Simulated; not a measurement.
LiNbO2 (P6_3/mmc) from a database structure was relaxed with 3 functionals in a PAW code, cell and atoms free, the symmetry of the start kept (meshes: PBE 12×12×2, r2SCAN 12×12×2, PBEsol 12×12×2). Spin-unpolarised throughout; all numbers are computed.

The PBEsol result:
Space group P6_3/mmc (No. 194). a = 2.892 Å, b = 2.892 Å, c = 10.393 Å, α = 90.00°, β = 90.00°, γ = 120.00°
```
atom  site  symmetry       x       y       z
  Li    2a      -3m.  0.0000  0.0000  0.0000
  Nb    2d      -6m2  0.3333  0.6667  0.7500
   O    4f       3m.  0.3333  0.6667  0.1234
```

It is hexagonal, P6_3/mmc (No. 194); a = 2.892 Å, c = 10.393 Å in the conventional setting, 9.41 Å³ an atom. Li is surrounded by 6 O at 2.11 Å; Nb is surrounded by 6 O at 2.13 Å and 6 Nb at 2.89 Å; O is surrounded by 3 Li at 2.11 Å and 3 Nb at 2.13 Å.

Task: Order the functionals by the relaxed volume, smallest first.
A. PBE
B. r2SCAN
C. PBEsol

Result: C (9.41 Å³/atom), B (9.52 Å³/atom), A (9.72 Å³/atom).

Task: What lattice does r2SCAN give?

Result: a = 2.903 Å, c = 10.435 Å; the volume differs by +1.2 % from PBEsol's. Li has 6 O at 2.11 Å; Nb has 6 O at 2.14 Å and 6 Nb at 2.90 Å; O has 3 Li at 2.11 Å and 3 Nb at 2.14 Å.

Task: What lattice does PBE give?

Result: a = 2.920 Å, c = 10.531 Å; the volume differs by +3.3 % from PBEsol's. Li has 6 O at 2.13 Å; Nb has 6 O at 2.15 Å and 6 Nb at 2.92 Å; O has 3 Li at 2.13 Å and 3 Nb at 2.15 Å.

Task: Held at the r2SCAN cell, what mean stress does PBE find, and does its sign point to its own minimum?

Result: Yes. PBE +3.94 GPa, and its relaxed volume is +2.1 % from r2SCAN's. Compression counts positive, so a positive stress asks for a larger cell.

Wall time of the runs with 8 atoms in the input: PBE band structure, 4 s; PBE relaxation, 9.7 s; PBEsol relaxation, 12 s; r2SCAN relaxation, 16 s. They ran on 4 threads of Arm Neoverse V2. Launch command: `dft run input.yaml --threads 4 --pin off --max-ram 6451MiB --backend cpu --events-out ev --progress --plain --runs-dir out`. The times give a sense of scale, and aren't a controlled comparison. The hosts were shared with other jobs. The program was a development build.
